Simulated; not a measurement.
TlBr: equation of state with PBE

TlBr:

```
CELL_PARAMETERS angstrom
0.00000 3.34204 3.34204
3.34204 0.00000 3.34204
3.34204 3.34204 0.00000
ATOMIC_POSITIONS crystal
Tl 0.00000 0.00000 0.00000
Br 0.50000 0.50000 0.50000
```

The cell comes from a database or a generator and needn't be the stable form of this composition.

```
Program             : unnamed code
Task                : equation of state
Functional          : PBE
Potentials or basis : all-electron LAPW, scalar-relativistic
Basis error allowed : 0.0005 eV/atom
k mesh              : 7 × 7 × 7
Occupations         : fermi-dirac, width 0.05 eV
Spin                : no spin polarisation
```

| Property | Result |
| --- | --- |
| Equilibrium volume | 38.87 Å³/atom |
| Bulk modulus | 16.1 GPa |
| Pressure derivative of the bulk modulus | 5.0 |

Energy against volume, from the lowest point:
| volume (Å³/atom) | energy (meV/atom) |
| --- | --- |
| 35.088 | 22.57 |
| 35.835 | 13.93 |
| 36.582 | 7.59 |
| 37.328 | 3.30 |
| 38.075 | 0.84 |
| 38.821 | 0.00 |
| 39.568 | 0.61 |

All runs of the series together: 55 s on 1 thread of Intel(R) Xeon(R) Platinum 8259CL CPU @ 2.50GHz (Skylake/Cascade Lake) (shared host).

The run has no spin-orbit coupling, so splittings on Tl are missing.
